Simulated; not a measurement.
**Li6B4O9: field gradients at two levels of theory**

Cell: a computed structure from the Materials Project (it need not be an observed phase), taken as it stands.

Space group P-1 (No. 2); a = 6.7288, b = 7.1635, c = 8.5032 Å, α = 93.47°, β = 100.98°, γ = 98.61°.

```csv
site,Wyckoff,site symmetry,x,y,z
Li1,2i,1,0.0644,0.0434,0.8730
Li2,2i,1,0.0921,0.6645,0.2109
Li3,2i,1,0.0614,0.1968,0.5207
Li4,2i,1,0.2536,0.6802,0.9476
Li5,2i,1,0.3744,0.4592,0.3570
Li6,2i,1,0.3967,0.2916,0.7690
B13,2i,1,0.2348,0.5831,0.5698
B14,2i,1,0.2644,0.3620,0.0683
B15,2i,1,0.2858,0.9029,0.7053
B16,2i,1,0.3352,0.0392,0.1550
O21,2i,1,0.1491,0.6503,0.4324
O22,2i,1,0.1253,0.9890,0.6574
O23,2i,1,0.1915,0.3093,0.9091
O24,2i,1,0.3045,0.2272,0.1850
O25,2i,1,0.1932,0.9114,0.0548
O26,2i,1,0.2677,0.7051,0.7204
O27,2i,1,0.3173,0.4183,0.5760
O28,2i,1,0.3073,0.5461,0.1346
O29,2i,1,0.5181,0.9848,0.2356
```

One atom of each set is listed.

First run. Level of theory: DFT, PBE, plane waves and PAW, scalar-relativistic, 420 eV cutoff, Γ-centred 4×3×3 k-points, Fermi–Dirac smearing 0.02 eV.

```json
{"site": "Li6", "V_zz (10²¹ V/m²)": "0.13", "η": "0.55"}
{"site": "B13", "V_zz (10²¹ V/m²)": "2.35", "η": "0.75"}
{"site": "B14", "V_zz (10²¹ V/m²)": "2.46", "η": "0.63"}
{"site": "B15", "V_zz (10²¹ V/m²)": "2.60", "η": "0.54"}
{"site": "B16", "V_zz (10²¹ V/m²)": "2.57", "η": "0.42"}
{"site": "O21", "V_zz (10²¹ V/m²)": "-5.93", "η": "0.68"}
{"site": "O22", "V_zz (10²¹ V/m²)": "-6.71", "η": "0.28"}
{"site": "O23", "V_zz (10²¹ V/m²)": "-6.16", "η": "0.60"}
{"site": "O24", "V_zz (10²¹ V/m²)": "9.27", "η": "0.85"}
{"site": "O25", "V_zz (10²¹ V/m²)": "-7.17", "η": "0.30"}
{"site": "O26", "V_zz (10²¹ V/m²)": "-9.54", "η": "0.84"}
{"site": "O27", "V_zz (10²¹ V/m²)": "-6.11", "η": "0.75"}
{"site": "O28", "V_zz (10²¹ V/m²)": "-6.16", "η": "0.54"}
{"site": "O29", "V_zz (10²¹ V/m²)": "8.63", "η": "0.45"}
```

Second run. The same atoms and settings, except that the functional is r2SCAN and the cutoff is 500 eV.

Q: What does the second run give?

A: 

```csv
site,V_zz,η,change of V_zz
Li6,0.13,0.49,0.00
B13,2.50,0.73,+0.15
B14,2.60,0.61,+0.14
B15,2.73,0.53,+0.13
B16,2.71,0.41,+0.14
O21,-6.07,0.68,-0.14
O22,-6.78,0.33,-0.07
O23,-6.24,0.61,-0.08
O24,9.31,0.87,+0.04
O25,-7.39,0.31,-0.22
O26,-9.64,0.83,-0.10
O27,-6.26,0.78,-0.15
O28,-6.42,0.52,-0.26
O29,8.66,0.46,+0.03
```

The largest change of V_zz is on O28, from -6.16 to -6.42. In per cent, |V_zz| changes by +5 to +6 on B, 0 to +4 on O (all sites that start above 0.5). The table leaves out 5 of the 19 sites, with |V_zz| up to 0.42; their tensors move by 0.02 at most along any direction. The statements above cover all sites.

With these PAW files V_zz is typically within 2 to 3 % of all-electron values, but misses above 10 % occur on Li.
For the second run: At this cell the principal stresses reach 5 GPa in size with r2SCAN, which can matter for small gradients. The largest force is 0.5 eV/Å, so the atoms aren't at the calculated equilibrium and relaxing them would move these values.

Of two timed runs behind this (inputs of 38 atoms), the shorter needed 1.9 min of wall time and the longer 3.4 min, on one thread of Arm Neoverse V2. Launch command: `dft run input.yaml --threads 1 --pin off --max-ram 2560MiB --backend cpu --events-out ev --progress --plain --runs-dir out`. The hosts were shared, so the times are rough. The program was a development build.
